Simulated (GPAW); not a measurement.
# Zn2SeS (P-4m2) in GPAW: further runs, part 2 of 2

GPAW 26.7.0. The steps go on from the part before.

### 3 Relaxation of cell and atoms, PBEsol, target pressure 2 GPa, at which the enthalpy is minimised

Contents of run.py:

```python
from ase import Atoms
from ase.filters import FrechetCellFilter
from ase.io import write
from ase.optimize import BFGS
from ase.units import GPa
from gpaw import GPAW, PW, setup_paths

setup_paths.insert(0, '.')

atoms = Atoms(['Se', 'Zn', 'Zn', 'S'],
              cell=[[3.90928706, 0.0, 0.0],
                    [0.0, 3.90928706, 0.0],
                    [0.0, 0.0, 5.52211514]],
              scaled_positions=[[0.0, 0.0, 0.5],
                                [0.0, 0.5, 0.23693637],
                                [0.5, 0.0, 0.76306363],
                                [0.5, 0.5, 0.0]],
              pbc=True)

calc = GPAW(mode=PW(600),
            xc='PBEsol',
            kpts={'size': (5, 5, 4), 'gamma': True},
            occupations={'name': 'fermi-dirac', 'width': 0.05},
            nbands=31,
            convergence={'density': 1e-05, 'forces': 0.0001},
            maxiter=150,
            txt='gpaw.txt')
atoms.calc = calc
opt = BFGS(FrechetCellFilter(atoms, scalar_pressure=2 * GPa), trajectory='relax.traj', logfile='-')
done = opt.run(fmax=0.02, steps=60)
calc.write('gs.gpw')
write('result.traj', atoms)
print('Converged:', done)
print('Cell:', atoms.cell.cellpar().round(4))
print('Volume:', round(atoms.get_volume(), 4))
print(atoms.get_scaled_positions().round(5))
```

Potentials or basis: PAW data sets generated in the run's folder for this functional, pw.

Started as:

```
gpaw-setup -f PBEsol S Se Zn
OMP_NUM_THREADS=1 python run.py
```

gpaw.txt:

```text
__  _  _
 | _ |_)|_||  |
 |__||  | ||/\| - 26.7.0

Input parameters:
  mode=PW(ecut=600.0),
  convergence={'density': 1e-05, 'forces': 0.0001},
  kpts=MonkhorstPack(size=(5, 5, 4), gamma=True),
  maxiter=150,
  nbands=31,
  occupations=Occupations(name='fermi-dirac', width=0.05),
  xc=XC(name='PBEsol')

Diagonalizing LCAO Hamiltonian
Converting LCAO to pw mode
   .---------.
  /|         |
 * |         |
 | |         |
 | |  Zn     |
 | |         |
 Sen         |
 | .---------.
 |/    S    /
 *---------*

Atoms  # Å, Bohr magnetons
|   | symbol |        x |        y |        z |    initial magnetic moments |
|---|--------|----------|----------|----------|-----------------------------|
| 0 |     Se | 0.000000 | 0.000000 | 2.761058 | ( 0.0000,  0.0000,  0.0000) |
| 1 |     Zn | 0.000000 | 1.954644 | 1.308390 | ( 0.0000,  0.0000,  0.0000) |
| 2 |     Zn | 1.954644 | 0.000000 | 4.213725 | ( 0.0000,  0.0000,  0.0000) |
| 3 |      S | 1.954644 | 1.954644 | 0.000000 | ( 0.0000,  0.0000,  0.0000) |

Unit cell  # Å
| periodic |        x |        y |        z |  lengths |    angles |
|----------|----------|----------|----------|----------|-----------|
|      yes | 3.909287 | 0.000000 | 0.000000 | 3.909287 | 90.000000 |
|      yes | 0.000000 | 3.909287 | 0.000000 | 3.909287 | 90.000000 |
|      yes | 0.000000 | 0.000000 | 5.522115 | 5.522115 | 90.000000 |

Number of symmetries: 8
Symmetry operations  # r_c * U_cc + t_c -> r_c
|   | kind |            matrix            |
|---|------|------------------------------|
| 0 |  E   |  1, 0, 0,  0, 1, 0,  0, 0, 1 |
| 1 |  σ   |  1, 0, 0,  0,-1, 0,  0, 0, 1 |
| 2 |  C2  |  0, 1, 0,  1, 0, 0,  0, 0,-1 |
| 3 |  S4  |  0, 1, 0, -1, 0, 0,  0, 0,-1 |
| 4 |  S4  |  0,-1, 0,  1, 0, 0,  0, 0,-1 |
| 5 |  C2  |  0,-1, 0, -1, 0, 0,  0, 0,-1 |
| 6 |  σ   | -1, 0, 0,  0, 1, 0,  0, 0, 1 |
| 7 |  C2  | -1, 0, 0,  0,-1, 0,  0, 0, 1 |
[... 158 lines left out ...]
SCF iterations
|iter     | |      energy | eigst |  dens |force |
|---------|-|-------------|-------|-------|------|
|iter:   1| |  -15.042065 | +0.05 |       |      |
[... 358 lines left out ...]
| periodic |         x |        y |         z |  lengths |    angles |
|----------|-----------|----------|-----------|----------|-----------|
|      yes |  3.851000 | 0.000000 | -0.000000 | 3.851000 | 90.000000 |
|      yes | -0.000000 | 3.851000 |  0.000000 | 3.851000 | 90.000000 |
|      yes |  0.000000 | 0.000000 |  5.437569 | 5.437569 | 90.000000 |

Number of symmetries: 8
Symmetry operations  # r_c * U_cc + t_c -> r_c
|   | kind |            matrix            |
|---|------|------------------------------|
| 0 |  E   |  1, 0, 0,  0, 1, 0,  0, 0, 1 |
| 1 |  σ   |  1, 0, 0,  0,-1, 0,  0, 0, 1 |
| 2 |  C2  |  0, 1, 0,  1, 0, 0,  0, 0,-1 |
| 3 |  S4  |  0, 1, 0, -1, 0, 0,  0, 0,-1 |
| 4 |  S4  |  0,-1, 0,  1, 0, 0,  0, 0,-1 |
| 5 |  C2  |  0,-1, 0, -1, 0, 0,  0, 0,-1 |
| 6 |  σ   | -1, 0, 0,  0, 1, 0,  0, 0, 1 |
| 7 |  C2  | -1, 0, 0,  0,-1, 0,  0, 0, 1 |
[... 214 lines left out ...]
Gap: 1.667 eV
Transition (v -> c):
  (s=0, k=0, n=17, [0.00, 0.00, 0.00]) -> (s=0, k=0, n=18, [0.00, 0.00, 0.00])
No difference between direct/indirect transitions

Stress tensor  # eV/Ang^3
|         x |         y |         z |
|-----------|-----------|-----------|
| -0.013708 |  0.000000 |  0.000000 |
|  0.000000 | -0.013708 |  0.000000 |
|  0.000000 |  0.000000 | -0.013201 |

Forces  # eV/Ang
|       x |       y |        z |
|---------|---------|----------|
| 0.00000 | 0.00000 |  0.00000 |  # Se   0
| 0.00000 | 0.00000 | -0.02179 |  # Zn   1
| 0.00000 | 0.00000 |  0.02179 |  # Zn   2
| 0.00000 | 0.00000 |  0.00000 |  # S    3

Interpolating wave functions to new cell
[... 7 lines left out ...]
Atoms  # Å, Bohr magnetons
|   | symbol |        x |        y |        z |    initial magnetic moments |
|---|--------|----------|----------|----------|-----------------------------|
| 0 |     Se | 0.000000 | 0.000000 | 2.720711 | ( 0.0000,  0.0000,  0.0000) |
| 1 |     Zn | 0.000000 | 1.926897 | 1.288577 | ( 0.0000,  0.0000,  0.0000) |
| 2 |     Zn | 1.926897 | 0.000000 | 4.152845 | ( 0.0000,  0.0000,  0.0000) |
| 3 |      S | 1.926897 | 1.926897 | 0.000000 | ( 0.0000,  0.0000,  0.0000) |

Unit cell  # Å
| periodic |         x |        y |         z |  lengths |    angles |
|----------|-----------|----------|-----------|----------|-----------|
|      yes |  3.853794 | 0.000000 | -0.000000 | 3.853794 | 90.000000 |
|      yes | -0.000000 | 3.853794 |  0.000000 | 3.853794 | 90.000000 |
|      yes |  0.000000 | 0.000000 |  5.441422 | 5.441422 | 90.000000 |

Number of symmetries: 8
Symmetry operations  # r_c * U_cc + t_c -> r_c
|   | kind |            matrix            |
|---|------|------------------------------|
| 0 |  E   |  1, 0, 0,  0, 1, 0,  0, 0, 1 |
| 1 |  σ   |  1, 0, 0,  0,-1, 0,  0, 0, 1 |
| 2 |  C2  |  0, 1, 0,  1, 0, 0,  0, 0,-1 |
| 3 |  S4  |  0, 1, 0, -1, 0, 0,  0, 0,-1 |
| 4 |  S4  |  0,-1, 0,  1, 0, 0,  0, 0,-1 |
| 5 |  C2  |  0,-1, 0, -1, 0, 0,  0, 0,-1 |
| 6 |  σ   | -1, 0, 0,  0, 1, 0,  0, 0, 1 |
| 7 |  C2  | -1, 0, 0,  0,-1, 0,  0, 0, 1 |
[... 212 lines left out ...]
Gap: 1.658 eV
Transition (v -> c):
  (s=0, k=0, n=17, [0.00, 0.00, 0.00]) -> (s=0, k=0, n=18, [0.00, 0.00, 0.00])
No difference between direct/indirect transitions

Stress tensor  # eV/Ang^3
|         x |         y |         z |
|-----------|-----------|-----------|
| -0.012611 |  0.000000 | -0.000000 |
|  0.000000 | -0.012611 |  0.000000 |
| -0.000000 |  0.000000 | -0.012109 |

Forces  # eV/Ang
|       x |        y |        z |
|---------|----------|----------|
| 0.00000 |  0.00000 | -0.00000 |  # Se   0
| 0.00000 | -0.00000 | -0.01765 |  # Zn   1
| 0.00000 |  0.00000 |  0.01765 |  # Zn   2
| 0.00000 | -0.00000 |  0.00000 |  # S    3

# Writing to gs.gpw (mode='')
```

Run time: 2.8 min. Hardware: 1 thread of Arm Neoverse N1, shared host; peak memory 0.27 GiB.

Results:

```yaml
Free_energy: -14.4463 eV
Relaxed_volume: 20.20 Å³/atom
Relaxed_cell: a = 3.854 Å, b = 3.854 Å, c = 5.441 Å, α = 90.00°, β = 90.00°, γ = 90.00°
Space_group_after_relaxing_to_0.05_Å: P-4m2 (No. 115)
Energy_change_on_relaxing_the_enthalpy_is_what_falls: +2.1 meV/atom
Ionic_steps: 4
Pressure_after_relaxing: 2.0 GPa
Largest_force_after_relaxing: 0.018 eV/Å
Band_gap_on_the_k_mesh: 1.66 eV, direct
```

Forces on the atoms (eV/Å):
```
Se   0.000  0.000  0.000
Zn   0.000  0.000 -0.018
Zn   0.000  0.000  0.018
S    0.000  0.000  0.000
```

Stress tensor (GPa, compression positive):
```
2.02 0.00 0.00
0.00 2.02 0.00
0.00 0.00 1.94
```

The path:
```
step  energy change (eV)  largest force (eV/Å)  pressure (GPa)  volume (Å³)
   1              0.0000                0.0007           -1.19        84.39
   2             -0.0024                0.0029           -0.89        84.01
   3              0.0107                0.0218            2.17        80.64
   4              0.0084                0.0176            1.99        80.81
```

Final structure:
```
CELL_PARAMETERS angstrom
3.85379 0.00000 0.00000
0.00000 3.85379 0.00000
0.00000 0.00000 5.44142
ATOMIC_POSITIONS crystal
Se 0.00000 0.00000 0.50000
Zn 0.00000 0.50000 0.23681
Zn 0.50000 0.00000 0.76319
S 0.50000 0.50000 0.00000
```

Levels at points of the mesh, in eV from the valence-band top:
```tsv
k point	band 14	band 15	band 16	band 17	band 18	band 19	band 20	band 21	band 22	band 23
(0.00, 0.00, 0.00)	-2.51	-2.51	-0.06	0.00	0.00	1.66	2.91	3.56	5.94	5.94
(0.00, 0.00, 0.50)	-2.85	-1.77	-1.77	-1.06	-1.06	3.85	3.86	4.31	4.49	8.23
```

Caveat: the real-space grid changes only in steps as the cell moves.

### 4 Relaxation of cell and atoms, PBEsol, target pressure 5 GPa, at which the enthalpy is minimised

run.py, as its differences from that of step 3:

```diff
@@ -28,3 +28,3 @@
 atoms.calc = calc
-opt = BFGS(FrechetCellFilter(atoms, scalar_pressure=2 * GPa), trajectory='relax.traj', logfile='-')
+opt = BFGS(FrechetCellFilter(atoms, scalar_pressure=5 * GPa), trajectory='relax.traj', logfile='-')
 done = opt.run(fmax=0.02, steps=60)
```

Started as:

```
gpaw-setup -f PBEsol S Se Zn
OMP_NUM_THREADS=1 python run.py
```

Run time: 4.2 min. Hardware: 1 thread of Arm Neoverse N1, shared host; peak memory 0.25 GiB.

Results (log left out):

- Free energy: -14.3855 eV
- Relaxed volume: 19.51 Å³/atom
- Relaxed cell: a = 3.809 Å, b = 3.809 Å, c = 5.377 Å, α = 90.00°, β = 90.00°, γ = 90.00°
- Space group after relaxing (to 0.05 Å): P-4m2 (No. 115)
- Energy change on relaxing (the enthalpy is what falls): +17.3 meV/atom
- Ionic steps: 6
- Pressure after relaxing: 5.0 GPa
- Largest force after relaxing: 0.007 eV/Å
- Band gap on the k mesh: 1.79 eV, direct

Forces in eV/Å, atoms in the order of the input:
```
Se   0.000  0.000  0.000
Zn   0.000  0.000 -0.007
Zn   0.000  0.000  0.007
S    0.000  0.000  0.000
```

Stress tensor (GPa, compression positive):
```
5.07 0.00 0.00
0.00 5.07 0.00
0.00 0.00 4.97
```

The path:
| step | energy change (eV) | largest force (eV/Å) | pressure (GPa) | volume (Å³) |
| --- | --- | --- | --- | --- |
| 1 | 0.0000 | 0.0007 | -1.19 | 84.39 |
| 2 | -0.0039 | 0.0052 | -0.60 | 83.66 |
| 3 | 0.0847 | 0.0434 | 5.60 | 77.58 |
| 4 | 0.0670 | 0.0332 | 4.96 | 78.11 |
| 5 | 0.0680 | 0.0284 | 4.99 | 78.08 |
| 6 | 0.0693 | 0.0069 | 5.04 | 78.03 |

Final structure:
```xyz
4
Lattice="3.8093 0.0000 0.0000 0.0000 3.8093 0.0000 0.0000 0.0000 5.3774" Properties=species:S:1:pos:R:3 pbc="T T T"
Se    0.0000    0.0000    2.6887
Zn    0.0000    1.9047    1.2706
Zn    1.9047    0.0000    4.1068
S     1.9047    1.9047    0.0000
```

Levels at points of the mesh, in eV from the valence-band top:
```csv
k point,band 16,band 17,band 18,band 19,band 20,band 21
"(0.00, 0.00, 0.00)",-0.06,0.00,0.00,1.79,2.84,3.53
"(0.00, 0.00, 0.50)",-1.87,-1.13,-1.13,3.81,3.81,4.40
```

Caveat: the real-space grid changes only in steps as the cell moves.

### 5 Relaxation of cell and atoms, PBEsol, target pressure 10 GPa, at which the enthalpy is minimised

run.py, as its differences from that of step 4:

```diff
@@ -28,3 +28,3 @@
 atoms.calc = calc
-opt = BFGS(FrechetCellFilter(atoms, scalar_pressure=5 * GPa), trajectory='relax.traj', logfile='-')
+opt = BFGS(FrechetCellFilter(atoms, scalar_pressure=10 * GPa), trajectory='relax.traj', logfile='-')
 done = opt.run(fmax=0.02, steps=60)
```

Started as:

```
gpaw-setup -f PBEsol S Se Zn
OMP_NUM_THREADS=1 python run.py
```

Run time: 5.1 min. Hardware: 1 thread of Arm Neoverse N1, shared host; peak memory 0.27 GiB.

The run converged. Its results:

- Free energy: -14.2127 eV
- Relaxed volume: 18.58 Å³/atom
- Relaxed cell: a = 3.748 Å, b = 3.748 Å, c = 5.291 Å, α = 90.00°, β = 90.00°, γ = 90.00°
- Space group after relaxing (to 0.05 Å): P-4m2 (No. 115)
- Energy change on relaxing (the enthalpy is what falls): +60.5 meV/atom
- Ionic steps: 7
- Pressure after relaxing: 10.1 GPa
- Largest force after relaxing: 0.008 eV/Å
- Band gap on the k mesh: 1.96 eV, direct

Forces in eV/Å, atoms in the order of the input:
```
Se   0.000  0.000  0.000
Zn   0.000  0.000 -0.008
Zn   0.000  0.000  0.008
S    0.000  0.000  0.000
```

Stress tensor (GPa, compression positive):
```
10.12  0.00  0.00
 0.00 10.12  0.00
 0.00  0.00  9.98
```

The path:
```
step  energy change (eV)  largest force (eV/Å)  pressure (GPa)  volume (Å³)
   1              0.0000                0.0007           -1.19        84.39
   2             -0.0051                0.0090           -0.10        83.07
   3              0.3168                0.0809           11.82        73.25
   4              0.2307                0.0572            9.80        74.52
   5              0.2384                0.0492            9.99        74.40
   6              0.2416                0.0334           10.06        74.35
   7              0.2421                0.0078           10.07        74.34
```

Final structure:
```cif
data_structure
_symmetry_space_group_name_H-M 'P 1'
_symmetry_Int_Tables_number 1
_cell_length_a 3.7483
_cell_length_b 3.7483
_cell_length_c 5.2909
_cell_angle_alpha 90.000
_cell_angle_beta 90.000
_cell_angle_gamma 90.000
_cell_volume 74.34
loop_
_atom_site_label
_atom_site_type_symbol
_atom_site_fract_x
_atom_site_fract_y
_atom_site_fract_z
_atom_site_occupancy
Se1 Se 0.00000 0.00000 0.50000 1
Zn1 Zn 0.00000 0.50000 0.23583 1
Zn2 Zn 0.50000 0.00000 0.76417 1
S1 S 0.50000 0.50000 0.00000 1
```

Levels at points of the mesh, in eV from the valence-band top:
```csv
k point,band 16,band 17,band 18,band 19,band 20,band 21
"(0.00, 0.00, 0.00)",-0.06,0.00,0.00,1.96,2.75,3.47
"(0.00, 0.00, 0.50)",-2.00,-1.24,-1.24,3.73,3.73,4.52
```

Caveat: the real-space grid changes only in steps as the cell moves. A hybrid or GW would open this gap; PBEsol tends to underestimate it.

### 6 Overview

| cell | target pressure | gap on the mesh (eV) | pressure (GPa) | largest force (eV/Å) |
| --- | --- | --- | --- | --- |
| relaxed | - | 1.56 | 0.0 | 0.01 |
| relaxed to 2 GPa | 2 GPa | 1.66 | 2.0 | 0.02 |
| relaxed to 5 GPa | 5 GPa | 1.79 | 5.0 | 0.01 |
| relaxed to 10 GPa | 10 GPa | 1.96 | 10.1 | 0.01 |

Alike in all rows: task relaxation of cell and atoms; level PBEsol; potentials or basis PAW data sets generated in the run's folder for this functional, pw; no spin polarisation; k mesh 5 × 5 × 4; cutoff (eV) 600; smearing fermi-dirac 0.05 eV.

Caveats: the real-space grid changes only in steps as the cell moves.

Absolute energies hang on the potentials; compare differences alone.
